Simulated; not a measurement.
# ZrO2 under changes of volume

One of the cells (11.730 Å³/atom); the others are scaled copies at fixed shape and fractional positions:

```
Zr O
1.0
     5.14870    0.00000    0.00000
     0.00000    5.20230    0.00000
    -0.84776    0.00000    5.25516
Zr O
4 8
Direct
  0.27620 0.46030 0.70900
  0.72380 0.96030 0.79100
  0.72380 0.53970 0.29100
  0.27620 0.03970 0.20900
  0.06940 0.16850 0.84630
  0.93060 0.66850 0.65370
  0.93060 0.83150 0.15370
  0.06940 0.33150 0.34630
  0.44900 0.74410 0.97920
  0.55100 0.24410 0.52080
  0.55100 0.25590 0.02080
  0.44900 0.75590 0.47920
```

| Item | Value |
| --- | --- |
| Program | unnamed code |
| Functional | PBE |
| Potentials or basis | JTH PAW |
| Cutoff | 1380 eV (not typed: the program's choice for these potentials) |
| k mesh | 5 × 5 × 5 |
| Occupations | fermi-dirac, width 0.05 eV |
| Spin | no spin polarisation |

```tsv
volume (Å³/atom)	energy over the lowest point (meV/atom)	pressure (GPa)	gap on the mesh (eV)	largest force (eV/Å)
11.026	?	?	?	?
11.261	31.82	15.3	3.84	0.304
11.495	13.62	9.7	3.77	0.191
11.730	3.27	4.6	3.69	0.138
11.965	0.00	0.0	3.62	0.181
12.199	3.13	-4.2	3.55	0.266
12.434	12.03	-7.9	3.47	0.359
```

Question: What does the run at 11.026 Å³/atom give?

Answer: Energy over the lowest point 58.73 meV/atom; pressure 21.6 GPa; gap on the mesh 3.92 eV; largest force 0.442 eV/Å.

Worked out: A Birch-Murnaghan fit of order 3 (a polynomial in V^(-2/3)) to the other rows has its minimum at 11.96 Å³/atom with B0 = V·E''(V) = 222 GPa and B' = 4.4 at fixed shape and positions, which overstates the stiffness. It gives 58.86 meV/atom at 11.026 Å³/atom, against the run's 58.73, and -dE/dV = 21.7 GPa, against 21.6. A straight line through the other rows of the gap, of slope -3.72 eV per unit of ln V, extrapolates to 3.92 eV, against the run's 3.92.

Energies are extrapolated to zero smearing.

Caveats: odd divisions of the mesh miss points on the zone boundary, where band edges often lie, so the gap on the mesh can be too wide.

A mesh can miss the band edges. Spin-orbit coupling on Zr is left out.

Run times: 7 timed runs behind this (PBE single point; inputs of 12 atoms) needed 47 to 79 s of wall time each (median 54 s), on 2 threads of Arm Neoverse V1. Launch command: `dft run input.yaml --threads 2 --pin off --max-ram 5120MiB --backend cpu --events-out ev --progress --plain --runs-dir out`. The hosts were shared with other jobs. The program was a development build.
